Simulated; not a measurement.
## CsH: a vibration from a frozen displacement

All numbers below come from DFT PBEsol, scalar-relativistic, plane waves, PAW. Settings: plane waves to 420 eV, k-mesh 8×8×8 (Γ-centred), Gaussian smearing 0.05 eV. Spin–orbit coupling is left out, which matters for the heavy elements here. No spin polarisation. Energies are free energies at this smearing, counted from the undisturbed cell; pressure is positive in compression.

The undisturbed cell (as given, not relaxed at this level; it stands at -0.5 GPa):

```
CELL_PARAMETERS angstrom
0.00000 3.18800 3.18800
3.18800 0.00000 3.18800
3.18800 3.18800 0.00000
ATOMIC_POSITIONS crystal
Cs 0.00000 0.00000 0.00000
H 0.50000 0.50000 0.50000
```

Every Cs atom is moved by x along the Cartesian unit vector (0.000, 1.000, 0.000); the cell and all other atoms stay fixed. The cell's volume is 64.80 Å³; the moved atoms weigh 132.905 u together and the others 1.008 u. Some rows repeat others by symmetry and weren't run.

| x (Å) | ΔE (meV/cell) | total force on the moved atoms along the move (eV/Å) | pressure (GPa) |
| --- | --- | --- | --- |
| -0.2000 | 9.95 | 0.1049 | -0.4381 |
| -0.1750 | 7.52 | 0.0895 | -0.4584 |
| -0.1500 | 5.46 | 0.0751 | -0.4758 |
| -0.1250 | 3.76 | 0.0614 | -0.4905 |
| -0.1000 | 2.39 | 0.0484 | -0.5023 |
| -0.0750 | 1.33 | 0.0359 | -0.5115 |
| -0.0500 | 0.59 | 0.0237 | -0.5180 |
| -0.0250 | 0.15 | 0.0118 | -0.5219 |
| 0.0000 | 0.00 | 0.0000 | -0.5232 |
| 0.0250 | 0.15 | -0.0118 | -0.5219 |
| 0.0500 | 0.59 | -0.0237 | -0.5180 |
| 0.0750 | 1.33 | -0.0359 | -0.5115 |
| 0.1000 | 2.39 | -0.0484 | -0.5023 |
| 0.1250 | 3.76 | -0.0614 | -0.4905 |
| 0.1500 | 5.46 | -0.0751 | -0.4758 |
| 0.1750 | 7.52 | -0.0895 | -0.4584 |
| 0.2000 | 9.95 | -0.1049 | -0.4381 |

Task: What frequency belongs to this motion?

Result: The force constant is k = −dF/dx = 0.472 eV/Å², from the parabola through x = -0.0250, 0 and 0.0250. In every cell the moved atoms swing against the rest, so the mass is μ = m₁m₂/(m₁ + m₂) = 1.000 u, and ν̃ = 521.5 cm⁻¹ × √(|k|/μ) = 358 cm⁻¹. To first order in x, and within 1 %, the force on every atom lies along the move and, within each of the two groups, in proportion to the atom's mass, so this is itself a mode at the zone centre of this cell, taken without macroscopic field (the transverse frequency in a polar insulator).

Task: How far does the harmonic law reach?

Result: At x = -0.200 Å, kx²/2 = 9.44 meV against the computed 9.95 meV (+5.4 %): the well is still close to harmonic there.

Run times: 9 of the runs behind this (PBEsol single point; inputs of 2 atoms) took 1.3 to 4.9 s of wall time each (median 3.5 s), on one thread (processor not recorded). The program was a development build.
